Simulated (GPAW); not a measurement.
# SiC (Moissanite 3C) (F-43m) in GPAW: single point with PBE

Aim: the single point of SiC (Moissanite 3C) with PBE.

All numbers are computed with GPAW 26.7.0; they aren't measurements. Logs are shortened: lines on timing, memory, paths and dates and some standing lists are left out, and cuts for length are marked. The log counts tension as positive stress, the text compression.

**Measured values to compare with.**

From “Insight into the structural, elastic and electronic properties of a new orthorhombic 6O-SiC polytype”, 2020, pmc:7200658, for a bulk crystal of SiC: band gap 2.4 eV (indirect).

How close the calculation comes is told below.

## (1) The structure

The structure is cubic, space group F-43m (No. 216). The conventional cell has a = 4.358 Å, b = 4.358 Å, c = 4.358 Å, α = 90.00°, β = 90.00°, γ = 90.00°. Around Si (site symmetry -43m) lie 4 C at 1.89 Å. Around C (site symmetry -43m) lie 4 Si at 1.89 Å.

## (2) Single point, PBE

File run.py:

```python
from ase import Atoms
from ase.dft.bandgap import bandgap
from ase.io import write
from ase.units import GPa
from gpaw import GPAW, PW

atoms = Atoms(['Si', 'C'],
              cell=[[0.0, 2.179, 2.179],
                    [2.179, 0.0, 2.179],
                    [2.179, 2.179, 0.0]],
              scaled_positions=[[0.0, 0.0, 0.0],
                                [0.75, 0.75, 0.75]],
              pbc=True)

calc = GPAW(mode=PW(650),
            xc='PBE',
            kpts={'size': (8, 8, 8), 'gamma': True},
            occupations={'name': 'fermi-dirac', 'width': 0.05},
            nbands=11,
            maxiter=120,
            txt='gpaw.txt')
atoms.calc = calc
energy = atoms.get_potential_energy()
forces = atoms.get_forces()
stress = atoms.get_stress()
calc.write('gs.gpw')
write('result.traj', atoms)
print(f'Energy: {energy:.6f} eV')
print('Forces (eV/A):')
print(forces.round(4))
print('Stress (GPa):', (stress / GPa).round(3))
print('Fermi level:', round(calc.get_fermi_level(), 4), 'eV')
print(f'Gap: {bandgap(calc)[0]:.4f} eV, direct: {bandgap(calc, direct=True)[0]:.4f} eV')
```

Potentials or basis: GPAW PAW data sets (gpaw-data 1.2.1), pw.

On the command line:

```bash
> OMP_NUM_THREADS=1 python run.py
```

gpaw.txt:

```text
__  _  _
 | _ |_)|_||  |
 |__||  | ||/\| - 26.7.0

Input parameters:
  mode=PW(ecut=650.0),
  kpts=MonkhorstPack(size=(8, 8, 8), gamma=True),
  maxiter=120,
  nbands=11,
  occupations=Occupations(name='fermi-dirac', width=0.05),
  xc=XC(name='PBE')

Diagonalizing LCAO Hamiltonian
Converting LCAO to pw mode

                 C

       Si

Atoms  # Å, Bohr magnetons
|   | symbol |        x |        y |        z |    initial magnetic moments |
|---|--------|----------|----------|----------|-----------------------------|
| 0 |     Si | 0.000000 | 0.000000 | 0.000000 | ( 0.0000,  0.0000,  0.0000) |
| 1 |      C | 3.268500 | 3.268500 | 3.268500 | ( 0.0000,  0.0000,  0.0000) |

Unit cell  # Å
| periodic |        x |        y |        z |  lengths |    angles |
|----------|----------|----------|----------|----------|-----------|
|      yes | 0.000000 | 2.179000 | 2.179000 | 3.081571 | 60.000000 |
|      yes | 2.179000 | 0.000000 | 2.179000 | 3.081571 | 60.000000 |
|      yes | 2.179000 | 2.179000 | 0.000000 | 3.081571 | 60.000000 |

Number of symmetries: 24
Symmetry operations  # r_c * U_cc + t_c -> r_c
|    | kind |            matrix            |
|----|------|------------------------------|
|  0 |  E   |  1, 0, 0,  0, 1, 0,  0, 0, 1 |
|  1 |  σ   |  1, 0, 0,  0, 0, 1,  0, 1, 0 |
|  2 |  σ   |  1, 0,-1,  0, 1,-1,  0, 0,-1 |
|  3 |  C3  |  1, 0,-1,  0, 0,-1,  0, 1,-1 |
|  4 |  C3  |  1,-1, 0,  0,-1, 1,  0,-1, 0 |
|  5 |  σ   |  1,-1, 0,  0,-1, 0,  0,-1, 1 |
|  6 |  σ   |  0, 1, 0,  1, 0, 0,  0, 0, 1 |
|  7 |  C3  |  0, 1, 0,  0, 0, 1,  1, 0, 0 |
|  8 |  C2  |  0, 1,-1,  1, 0,-1,  0, 0,-1 |
|  9 |  S4  |  0, 1,-1,  0, 0,-1,  1, 0,-1 |
| 10 |  C3  |  0, 0, 1,  1, 0, 0,  0, 1, 0 |
| 11 |  σ   |  0, 0, 1,  0, 1, 0,  1, 0, 0 |
| 12 |  S4  |  0, 0,-1,  1, 0,-1,  0, 1,-1 |
| 13 |  C3  |  0, 0,-1,  0, 1,-1,  1, 0,-1 |
| 14 |  S4  |  0,-1, 1,  1,-1, 0,  0,-1, 0 |
| 15 |  C2  |  0,-1, 1,  0,-1, 0,  1,-1, 0 |
| 16 |  C3  |  0,-1, 0,  1,-1, 0,  0,-1, 1 |
| 17 |  S4  |  0,-1, 0,  0,-1, 1,  1,-1, 0 |
| 18 |  S4  | -1, 1, 0, -1, 0, 1, -1, 0, 0 |
| 19 |  C3  | -1, 1, 0, -1, 0, 0, -1, 0, 1 |
| 20 |  C3  | -1, 0, 1, -1, 1, 0, -1, 0, 0 |
| 21 |  S4  | -1, 0, 1, -1, 0, 0, -1, 1, 0 |
| 22 |  σ   | -1, 0, 0, -1, 1, 0, -1, 0, 1 |
| 23 |  C2  | -1, 0, 0, -1, 0, 1, -1, 1, 0 |

BZ-sampling:
  Number of BZ points: 512
  Number of IBZ points: 29

  Monkhorst-Pack size: [8, 8, 8]
  Monkhorst-Pack shift: [0.0625, 0.0625, 0.0625]

K-points  # in reciprocal-cell coordinates
|     |                                coordinates |     weight |
|-----|--------------------------------------------|------------|
|   0 | (  0.00000000,   0.00000000,   0.00000000) | 0.00195312 |
|   1 | (  0.12500000,   0.12500000,   0.00000000) | 0.01171875 |
|   2 | (  0.12500000,   0.12500000,   0.12500000) | 0.01562500 |
|   3 | (  0.25000000,   0.12500000,   0.12500000) | 0.02343750 |
|   4 | (  0.25000000,   0.25000000,   0.00000000) | 0.01171875 |
|   5 | (  0.25000000,   0.25000000,   0.12500000) | 0.04687500 |
|   6 | (  0.25000000,   0.25000000,   0.25000000) | 0.01562500 |
|   7 | (  0.37500000,   0.25000000,  -0.37500000) | 0.04687500 |
|   8 | (  0.37500000,   0.25000000,   0.12500000) | 0.04687500 |
|   9 | (  0.37500000,   0.25000000,   0.25000000) | 0.04687500 |
| ... |                                            |            |
|  28 | (  0.50000000,   0.50000000,   0.50000000) | 0.00781250 |

Plane wave coefficients: 791
Cutoff: 650.0 eV

Spin-components: 1 (collinear spins)
Bands:           11
Projectors:      10
Spin-degeneracy: 2
Datatype:        complex128

Parallelization:
  kpt:    1
  domain: 1
  band:   1

Density:
  Valence electrons: 8.0
  Components: 1
  Grid points: [20 20 20]
  Charge: 0.0  # |e|

Potential:
  Grid points: [20 20 20]

species:
  Si:
    name:    Silicon
    Z:       14.0
    valence: 4
    core:    10
    charge:  0.0  # [|e|]
    compensation charges:
      type: gauss
      rc: 0.33  # [Å]
      lmax: 2
    cutoffs:
      filter: 1.86  # [Å]
      core: 2.06  # [Å]
    projectors
    | kind |    occ | energy [eV] | rcut [Å] |
    |------|--------|-------------|----------|
    |   3s |  2.000 |     -10.812 |    1.058 |
    |   3p |  2.000 |      -4.081 |    1.058 |
    |    s |        |      16.399 |    1.058 |
    |    p |        |      23.130 |    1.058 |
    |    d |        |       0.000 |    1.058 |

    Using partial waves for Si as LCAO basis

  C:
    name:    Carbon
    Z:       6.0
    valence: 4
    core:    2
    charge:  0.0  # [|e|]
    compensation charges:
      type: gauss
      rc: 0.20  # [Å]
      lmax: 2
    cutoffs:
      filter: 1.14  # [Å]
      core: 1.14  # [Å]
    projectors
    | kind |    occ | energy [eV] | rcut [Å] |
    |------|--------|-------------|----------|
    |   2s |  2.000 |     -13.751 |    0.635 |
    |   2p |  2.000 |      -5.284 |    0.635 |
    |    s |        |      13.461 |    0.635 |
    |    p |        |      21.927 |    0.635 |
    |    d |        |       0.000 |    0.635 |

    Using partial waves for C as LCAO basis

Reference energy: -8913.972366  # eV

eigensolver:
  PPCG
  Converge bands: occupied
  niter=2

density mixing:
  MSR1-Mixer
  Pratt-step length: 0.05
  Maximum mixing coefficient: 0.75
  Old densities: 10
  SVD Regularization: 0.005
  Good broyden scale: 1.0
  Trust region scale: 1.0
  Backstep threshold: 4.0
  History deletion threshold: 6.0
  Fourier metric: weight=20.0, sigma=0.015

occupation numbers:
  Fermi-Dirac:
    width: 0.0500  # eV

poisson solver:
  ecut: 5200.0  # eV

xc functional:
  name: PBE with 2 nearest neighbor stencil

convergence criteria:
- Maximum [total energy] change in last 3 cyles: 0.0005 eV / valence electron
- Maximum integral of absolute [dens]ity change: 0.0001 electrons / valence electron
- Maximum integral of absolute [eigenst]ate change: 4e-08 eV^2 / valence electron
maximum number of iterations: 120

SCF iterations
|iter     | |      energy | eigst |  dens |
|---------|-|-------------|-------|-------|
|iter:   1| |  -16.589953 | -0.15 |       |
|iter:   2| |  -16.214138 | -2.44 | -0.56 |
|iter:   3| |  -14.962811 | -0.96 | -0.61 |
|iter:   4| |  -14.968443 | -2.93 | -1.32 |
|iter:   5| |  -14.971744 | -3.49 | -1.69 |
|iter:   6| |  -14.971811c| -5.47 | -2.68 |
|iter:   7| |  -14.971816c| -6.66 | -3.26 |
|iter:   8| |  -14.971816c| -8.29c| -4.13c|

Converged in 8 steps
Energy contributions relative to reference atoms: (reference = -8913.972366)

Energy contributions:
  Kinetic:          16.264070
  Coulomb:         -13.695056
  Zero:             -0.016479
  External:          0.000000
  Xc:              -17.524352
  Entropy:          -0.000000
  Spinorbit:         0.000000
  ----------------------------
  Free energy:     -14.971816
  Extrapolated:    -14.971816

dipole moment: (-8.055414, -8.055414, -8.055414)  # |e|*Ang

Fermi level: 8.931
Eigenvalues  # (at kpt = [0.000, 0.000, 0.000])
| band index |      eig [eV] | occ [0-2] |
|------------|---------------|-----------|
|          0 |        -7.164 |     2.000 |
|          1 |         8.250 |     2.000 |
|          2 |         8.250 |     2.000 |
|          3 |         8.250 |     2.000 |
|          4 |        14.511 |     0.000 |
|          5 |        15.550 |     0.000 |
|          6 |        15.550 |     0.000 |
|          7 |        15.550 |     0.000 |
|          8 |        22.762 |     0.000 |
|          9 |        22.762 |     0.000 |
|         10 |        24.741 |     0.000 |

Gap: 1.349 eV
Transition (v -> c):
  (s=0, k=0, n=3, [0.00, 0.00, 0.00]) -> (s=0, k=24, n=4, [0.50, 0.50, 0.00])
Direct/indirect transitions are different
Direct gap: 4.542 eV
Transition at: (s=0, k=24, n=3, [0.50, 0.50, 0.00])

Forces  # eV/Ang
|       x |        y |        z |
|---------|----------|----------|
| 0.00000 | -0.00000 | -0.00000 |  # Si   0
| 0.00000 | -0.00000 |  0.00000 |  # C    1

Stress tensor  # eV/Ang^3
|         x |         y |         z |
|-----------|-----------|-----------|
| -0.029122 |  0.000000 |  0.000000 |
|  0.000000 | -0.029122 | -0.000000 |
|  0.000000 | -0.000000 | -0.029122 |

# Writing to gs.gpw (mode='')
```

Wall time 5.7 s (1 thread of Arm Neoverse V1, shared host); peak memory 0.13 GiB.

Results:

| Property | Result |
| --- | --- |
| Free energy | -14.9718 eV |
| Pressure | 4.7 GPa |
| Band gap on the k mesh | 1.35 eV, indirect (least direct gap 4.54 eV) |

Levels at points of the mesh, in eV from the valence-band top:
```
           k point  band 1  band 2  band 3  band 4  band 5  band 6  band 7
(0.00, 0.00, 0.00)  -15.41    0.00    0.00    0.00    6.26    7.30    7.30
(0.50, 0.50, 0.00)  -10.40   -7.80   -3.19   -3.19    1.35    4.31   14.03
(0.50, 0.50, 0.50)  -11.84   -8.55   -1.05   -1.05    5.43    7.22    7.22
```

Caveat: the cutoff is short for stress and forces, so pressures can be off by a GPa or more.

## (3) How close it comes

Step 2. A measured gap of SiC is 2.4 eV (indirect; quoted in “Insight into the structural, elastic and electronic properties of a new orthorhombic 6O-SiC polytype”, 2020, pmc:7200658); the calculated 1.35 eV misses it by -1.05 eV. The value is that of PBE on a finite k mesh, which can miss the band edges, without temperature or zero-point motion. Semilocal functionals fall short of measured gaps as a rule.
